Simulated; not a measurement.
SrC₂ (I4/mmm) from a database of computed structures was relaxed with 5 functionals in a PAW code, cell and atoms free, the symmetry of the start kept (meshes: PBE 8×8×8, r2SCAN 8×8×8, PBEsol 8×8×8, LDA 8×8×8, HSE06 6×6×6). No spin polarisation and no zero-point or thermal motion.

The r2SCAN result:
```
CELL_PARAMETERS angstrom
-2.05048 2.05048 3.40293
2.05048 -2.05048 3.40293
2.05048 2.05048 -3.40293
ATOMIC_POSITIONS crystal
Sr 0.00000 0.00000 0.00000
C 0.40796 0.40796 0.00000
C 0.59204 0.59204 0.00000
```

It is tetragonal, I4/mmm (No. 139); conventional cell a = 4.101 Å, c = 6.806 Å, 19.08 Å³ an atom. Sr has 10 C at 2.78–2.97 Å; C has 1 C at 1.25 Å and 5 Sr at 2.78–2.97 Å.

(1) How does the cell change with PBEsol?

(2) How does the cell change with PBE?

(3) Held at the r2SCAN cell, what mean stress do LDA and PBE find, and does its sign point to their own minimum?

Results:

(1) a = 4.050 Å, c = 6.745 Å; the volume differs by -3.3 % from r2SCAN's. Around Sr lie 10 C at 2.74–2.93 Å; around C lie 1 C at 1.26 Å and 5 Sr at 2.74–2.93 Å.

(2) a = 4.122 Å, c = 6.805 Å; the volume differs by +1.0 % from r2SCAN's. Sr is surrounded by 10 C at 2.77–2.98 Å; C is surrounded by 1 C at 1.26 Å and 5 Sr at 2.77–2.98 Å.

(3) Yes. LDA -3.46 GPa, and its relaxed volume is -7.0 % from r2SCAN's; PBE +1.10 GPa, and its relaxed volume is +1.0 % from r2SCAN's. Compression counts positive, so a positive stress asks for a larger cell.

Wall time of the runs with 3 atoms in the input: LDA single point, 3.4 s; PBE band structure, 4.2 s; PBE relaxation, 12 s; PBEsol relaxation, 18 s; LDA relaxation, 21 s; r2SCAN relaxation, 31 s; HSE06 relaxation, 2.7 min. They ran on 2 threads of Arm Neoverse N1. The times give a sense of scale, and aren't a controlled comparison. The hosts were shared, and the program was a development build.
